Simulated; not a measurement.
YNiC2:

```
CELL_PARAMETERS angstrom
3.61052 0.00000 0.00000
0.00000 2.24280 2.99123
0.00000 -2.24280 2.99123
ATOMIC_POSITIONS crystal
Y 0.00000 0.00314 0.00314
Ni 0.50000 0.61343 0.61343
C 0.50000 0.15059 0.45584
C 0.50000 0.45584 0.15059
```

The cell is a database's computed one.

Base run:

```yaml
Program: an electronic-structure code
Functional: PBEsol
Potentials_or_basis: built-in PAW
Cutoff: "420 eV (not typed: the program's choice for these potentials)"
k_mesh: 6 × 6 × 6
Occupations: fermi-dirac, width 0.05 eV
Spin: collinear spin, ferromagnetic start
Starting_moments: "[0.0, 1.2, 0.0, 0.0] μB"
Fixed_moment: 1.2 μB
```

Its results: pressure -1.9 GPa; site moments Y +0.17; Ni +0.43; C +0.04 μB; largest force 0.408 eV/Å.

Task: The run is repeated on the same cell with these changes: fixed moment from 1.2 μB to 2 μB; moments at the start from [0.0, 1.2, 0.0, 0.0] to [0.0, 2.0, 0.0, 0.0]. What comes out?

Result: Pressure 0.9 GPa; site moments Y +0.24; Ni +0.76; C +0.09 μB; largest force 0.998 eV/Å.

Caveats: the total moment is fixed, so each spin has its own Fermi level; the PAW data sets come from PBE, with cores solved anew for the run's functional, which leaves a small shift of forces and pressure; the thresholds are loose for stress.

Cost: of two timed runs behind this (PBEsol single point; inputs of 4 atoms), the shorter took 7.2 s of wall time and the longer 8.1 s, on 2 threads of Intel Xeon Platinum 8375C (Ice Lake). Launch command: `dft run input.yaml --threads 2 --pin off --max-ram 5632MiB --backend cpu --events-out ev --progress --plain --runs-dir out`. The hosts were shared, and the program was a development build.
